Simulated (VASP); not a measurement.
TiTe, 4 atoms in the cell. It takes space group P6_3/mmc (No. 194, hexagonal). Conventional cell: a = 3.688 Å, b = 3.688 Å, c = 7.261 Å, α = 90.00°, β = 90.00°, γ = 120.00°. Ti (site symmetry -3m) is surrounded by 6 Te at 2.80 Å. Te (site symmetry -6m2) is surrounded by 6 Ti at 2.80 Å. 

| Quantity | Value |
| --- | --- |
| Program | VASP 6.6.1 |
| Task | single point |
| Functional | PBE |
| Potentials or basis | VASP PAW PBE potentials, release 64 (Ti_sv, Te) |
| Cutoff | 520 eV |
| k mesh | 6 × 6 × 4 |
| Occupations | gaussian, width 0.1 eV |
| Spin | no spin polarisation |
| Dipole correction | no |
| Further INCAR settings | ALGO = Normal; EDIFF = 1e-06; NBANDS = 26 |

Potentials or basis: VASP PAW PBE potentials, release 64 (Ti_sv, Te).

Launch:

```console
$ cat potpaw_PBE.64/Ti_sv/POTCAR potpaw_PBE.64/Te/POTCAR > POTCAR
$ mpirun -np 1 vasp_std > vasp.out
```

Hardware: 1 thread of AMD EPYC 7R13 Processor (Zen 3), on a shared host.

**Question.** How long does it take, and how much memory?

**Answer.** It took 43 s on 1 thread of AMD EPYC 7R13 Processor (Zen 3), with other jobs on the host, peak memory 0.18 GiB. Counts: scf iterations 14, k points 21.
